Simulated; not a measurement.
Crystal: LiC.

```
CELL_PARAMETERS angstrom
-1.82600 2.41560 2.71720
1.82600 -2.41560 2.71720
1.82600 2.41560 -2.71720
ATOMIC_POSITIONS crystal
C 0.87310 0.00000 0.87310
C 0.12690 0.00000 0.12690
Li 0.26400 0.76400 0.50000
Li 0.73600 0.23600 0.50000
```

```yaml
Program: an electronic-structure code
Task: single point
Functional: PBE
Potentials_or_basis: built-in PAW
Cutoff: "420 eV (not typed: the program's choice for these potentials)"
k_mesh: 9 × 9 × 9
Occupations: fermi-dirac, width 0.05 eV
Spin: no spin polarisation
```

On this cell: pressure 2.7 GPa; largest force 2.734 eV/Å; band gap on the k mesh 3.55 eV, indirect (least direct gap 3.88 eV).

The same run follows on a disturbed copy (atoms moved at random, drawn with an rms of 0.05 Å):

```
CELL_PARAMETERS angstrom
-1.82600 2.41560 2.71720
1.82600 -2.41560 2.71720
1.82600 2.41560 -2.71720
ATOMIC_POSITIONS crystal
C 0.88560 0.00344 0.88661
C 0.14112 0.00641 0.12646
Li 0.27161 0.77791 0.51802
Li 0.73618 0.22758 0.49878
```

Question: What changes?

Answer: The energy moves by +42.4 meV/atom; pressure 7.1 GPa; largest force 6.435 eV/Å; band gap on the k mesh 3.76 eV, indirect (least direct gap 3.95 eV).

Forces on the atoms (eV/Å):
```
C    0.099 -6.430 -0.241
C   -0.031  6.355  0.105
Li  -0.100  0.023 -0.008
Li   0.032  0.052  0.144
```

Stress tensor (GPa, compression positive):
```
-0.96 -0.56 -0.21
-0.56 23.48  1.46
-0.21  1.46 -1.22
```

Caveats: odd divisions of the mesh miss points on the zone boundary, where band edges often lie, so the gap on the mesh can be too wide; forces of over 1 eV/Å show positions far from the minimum, so gaps and moduli don't describe the material at rest (some runs).

A k mesh can miss the band edges.

Time and hardware: of two timed runs behind this (PBE single point; inputs of 4 atoms), the shorter took 4.7 s of wall time and the longer 15 s, on 2 threads of Arm Neoverse N1. Launch command: `dft run input.yaml --threads 2 --pin off --max-ram 5120MiB --backend cpu --events-out ev --progress --plain --runs-dir out`. The hosts were shared with other jobs. The program was a development build.
